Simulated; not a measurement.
# GdAg: the effect of functional

GdAg:

```
Gd Ag
1.0
     3.65300    0.00000    0.00000
     0.00000    3.65300    0.00000
     0.00000    0.00000    3.65300
Gd Ag
1 1
Direct
  0.50000 0.50000 0.50000
  0.00000 0.00000 0.00000
```

Alike in all runs:

```yaml
Program: an electronic-structure code
Task: band structure
Potentials_or_basis: all-electron LAPW, scalar-relativistic
Cutoff: 203 eV (chosen from the basis error)
Basis_error_allowed: 0.001 eV/atom
k_mesh: 7 × 7 × 7
Occupations: fermi-dirac, width 0.05 eV
Spin: collinear spin, ferromagnetic start
Starting_moments: "[7.0, 0.0] μB"
```

| functional | pressure (GPa) | moment (μB) |
| --- | --- | --- |
| PBEsol | -2.1 | 7.29 |
| LDA | -4.7 | 7.20 |
| r2SCAN | ? | ? |

Question: What does the run with functional r2SCAN give?

Answer: Pressure 0.0 GPa; moment 7.73 μB.

Caveats: an open f shell can end in a state above the lowest.

Time and hardware: 3 timed runs behind this (inputs of 2 atoms) needed 22 to 39 s of wall time each, on 2 threads of Arm Neoverse V1. The hosts were shared with other jobs. The program was a development build.
